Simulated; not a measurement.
GaN: ideal shear of a crystal plane

Level of theory: DFT r2SCAN, scalar-relativistic, plane waves, PAW. The runs took a 500 eV cutoff, a Γ-centred 10×10×2 mesh and Gaussian smearing (0.05 eV). No spin polarisation. Energies are free energies at this smearing, counted from the undisturbed cell; pressure is positive in compression.

The undisturbed cell (relaxed at this level; this zinc-blende form isn't the usual structure):

```xyz
12
Lattice="2.2489 -2.2489 0.0000 2.2489 0.0000 -2.2489 8.9957 8.9957 8.9957" Properties=species:S:1:pos:R:3 pbc="T T T"
Ga    3.5605    3.5605    3.5605
Ga    3.5605    1.3116    1.3116
Ga    8.0584    3.5605    3.5605
Ga    8.0584    8.0584    8.0584
Ga    8.0584    5.8095    5.8095
Ga    3.5605   -0.9374   -0.9374
N     6.9339    2.4360    2.4360
N     2.4360    2.4360    2.4360
N     6.9339    4.6850    4.6850
N    11.4318    6.9339    6.9339
N     6.9339    6.9339    6.9339
N     2.4360    0.1871    0.1871
```

The cut lies on the cell's a–b face, a (1 -1 1) plane (indices in the standard cell, whose axes needn't be the Cartesian ones shown) of area 8.76 Å², between layers 1.95 Å apart. Vector c is tilted by f times 1·a + 1·b (length 5.509 Å) with the atoms' Cartesian places fixed: one unrelaxed fault a cell. The traction is dγ/du, the slope of γ against the slip u in Å.

| f | γ (mJ/m²) | traction (GPa) |
| --- | --- | --- |
| 0.0000 | 0 | 0.0 |
| 0.0833 | 404 | 18.4 |
| 0.1667 | 1660 | 34.3 |
| 0.3333 | 3899 | 0.0 |
| 0.5000 | 2586 | -13.6 |
| 0.6667 | 2288 | 0.0 |
| 0.8333 | 1181 | -20.9 |

Problem. Read off the first barrier and the stress needed to climb it, and compare with Frenkel's sinusoid.

Solution. The first sampled maximum lies at f = 0.333, a slip of 1.84 Å, with γ ≈ 3899 mJ/m², which stands in for the unstable fault energy γ_us, and the steepest sampled slope before it is 34.3 GPa. A sinusoid γ = γ_us sin²(πu/λ) with its maximum there has λ = 3.67 Å and a largest slope πγ_us/λ = 33.4 GPa (1 mJ/m² per Å = 0.01 GPa). The stand-in is too high: a rotation axis of order three or more passes through this point, so the curvature is the same in every direction of the plane and the point is a peak of the γ-surface, which slip goes round.

Problem. Is there a metastable fault on this line?

Solution. Apart from points where γ returns to about zero, no local minimum shows among the samples, so at this sampling the line offers no fault for a dislocation to split on; a fault can still lie off the line.

The cut is rigid; relaxing the faces lowers these energies and usually the stresses.

Cost: 7 runs of about 19 core-minutes in all, on Intel Xeon Processor @ 2.50GHz (Skylake/Cascade Lake) (shared hosts).